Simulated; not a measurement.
**⁶⁷Zn NMR of the central transition in ZnP4**

Cell: a Materials Project structure (computed, not necessarily an observed phase), taken as it stands.

```yaml
crystal:
  lattice:
    - [5.04591, 0.00000, 0.00000]
    - [0.00000, 5.04591, 0.00000]
    - [0.00000, 0.00000, 14.63367]
  atoms:
    - { symbol: Zn, position: [0.80198, 0.80198, 0.50000] }
    - { symbol: Zn, position: [0.69802, 0.30198, 0.75000] }
    - { symbol: Zn, position: [0.30198, 0.69802, 0.25000] }
    - { symbol: Zn, position: [0.19802, 0.19802, 0.00000] }
    - { symbol: P, position: [0.92388, 0.31983, 0.29905] }
    - { symbol: P, position: [0.07612, 0.68017, 0.79905] }
    - { symbol: P, position: [0.31983, 0.92388, 0.70095] }
    - { symbol: P, position: [0.81983, 0.57612, 0.04905] }
    - { symbol: P, position: [0.09846, 0.98784, 0.37482] }
    - { symbol: P, position: [0.51216, 0.59845, 0.62482] }
    - { symbol: P, position: [0.48784, 0.40154, 0.12481] }
    - { symbol: P, position: [0.59845, 0.51216, 0.37518] }
    - { symbol: P, position: [0.40154, 0.48784, 0.87518] }
    - { symbol: P, position: [0.90155, 0.01216, 0.87482] }
    - { symbol: P, position: [0.98784, 0.09846, 0.62518] }
    - { symbol: P, position: [0.01216, 0.90155, 0.12518] }
    - { symbol: P, position: [0.68017, 0.07612, 0.20095] }
    - { symbol: P, position: [0.42388, 0.18017, 0.45095] }
    - { symbol: P, position: [0.57612, 0.81983, 0.95095] }
    - { symbol: P, position: [0.18017, 0.42388, 0.54905] }
```

Sites (sets of like atoms) are named by element and the number of their first atom in this list.

Method: Kohn–Sham DFT, r2SCAN, plane waves and PAW, scalar-relativistic, 500 eV cutoff, Γ-centred 7×7×3 k-points, Fermi–Dirac smearing 0.05 eV.

⁶⁷Zn has I = 5/2 and Q = 122.0 mb (Pyykkö 2018); at 35.2 T its Larmor frequency is ν₀ = 94.0 MHz. Only the quadrupole interaction is simulated: positions count from each site's isotropic chemical shift, and J coupling is left out, as are shift anisotropy and dipolar coupling, which fast spinning averages.

Simulated pattern of one Zn site (fast magic-angle spinning, Gaussian broadening 2 kHz):

offset (kHz), height and a bar:
```
   -51.08          0 
   -49.86          1 
   -48.64          3 #
   -47.43          5 ##
   -46.21          6 ##
   -44.99          6 ##
   -43.78          6 ##
   -42.56          6 ##
   -41.34          6 ##
   -40.12          6 ##
   -38.91          6 ##
   -37.69          7 ##
   -36.47          7 ##
   -35.26          7 ##
   -34.04          7 ##
   -32.82         10 ###
   -31.60         34 ##########
   -30.39         78 #######################
   -29.17         80 ########################
   -27.95         61 ##################
   -26.74         51 ###############
   -25.52         46 ##############
   -24.30         43 #############
   -23.08         42 #############
   -21.87         41 ############
   -20.65         40 ############
   -19.43         40 ############
   -18.22         41 ############
   -17.00         42 #############
   -15.78         43 #############
   -14.56         45 ##############
   -13.35         48 ##############
   -12.13         52 ################
   -10.91         59 ##################
    -9.70         73 ######################
    -8.48        100 ##############################
    -7.26        100 ##############################
    -6.04         42 ############
    -4.83          5 #
    -3.61          0
```

Question: Which |C_Q| and η does the pattern imply?

Answer: The pattern spans 42.6 kHz before broadening and its centre of gravity is at -19.6 kHz, which fixes P_Q; the places of the horns and steps fix η. That gives P_Q = 17.5 MHz, |C_Q| = 17.5 MHz and η = 0.05. The sign of C_Q can't be read from the pattern.

With these PAW files V_zz is typically within 2 to 3 % of all-electron values, but misses above 10 % occur on Zn.

The run took 3.5 min of wall time (3.5 min of CPU time) and 1.4 GiB at its peak, on 1 thread of Arm Neoverse V1 (aarch64; 8 cores open to the job, memory cap 2.5 GiB, no GPU), a shared host with a load of 0.3 a core.
